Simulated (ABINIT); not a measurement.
Crystal: HfS2.

```
Hf S
1.0
     3.63966    0.00000    0.00000
    -1.81983    3.15204    0.00000
     0.00000    0.00000    6.05556
Hf S
1 2
Direct
  0.00000 0.00000 0.00000
  0.33333 0.66667 0.23605
  0.66667 0.33333 0.76395
```

The cell is a database's computed one.

Base run:

* Program: ABINIT 10.8.3 (patched build)
* Functional: PBEsol
* Potentials or basis: JTH PAW PBE v2.0
* Cutoff: 653 eV
* k mesh: 8 × 8 × 5
* Occupations: fermi-dirac, width 0.05 eV
* Spin: no spin polarisation

Its results: band gap on the k mesh 1.13 eV, indirect (least direct gap 1.84 eV); pressure -1.7 GPa; largest force 0.047 eV/Å.

After a change of settings the same cell gave: band gap on the k mesh 1.29 eV, indirect (least direct gap 2.00 eV); pressure 3.7 GPa; largest force 0.266 eV/Å. Which change was it?
A. functional from PBEsol to WC
B. functional from PBEsol to RPBE
C. functional from PBEsol to LDA
D. functional from PBEsol to AM05

B.

RPBE binds less tightly than PBEsol, so the same cell stands under more pressure.

Caveats: the PAW data sets were made with another functional, which shifts forces and pressure a little; spin-orbit coupling is left out, which moves the levels of the heavy elements; an odd mesh through Γ misses points on the zone boundary, where band edges often lie; this functional lacks dispersion, which binds the layers, so the pressure and a relaxed spacing across them are unreliable.

Runs at the PBE level aren't shown here.

Timing: 8 timed runs behind this (inputs of 3 atoms) took 55 to 64 s of wall time each (median 58 s), on one thread of Arm Neoverse V2. For example: LDA single point, 55 s; RPBE single point, 57 s; WC single point, 58 s; AM05 single point, 64 s; PBEsol single point, 64 s. Launch command: `abinit run.abi > log 2>&1`. This isn't a like-for-like benchmark. The hosts were shared with other jobs, which can slow a run.
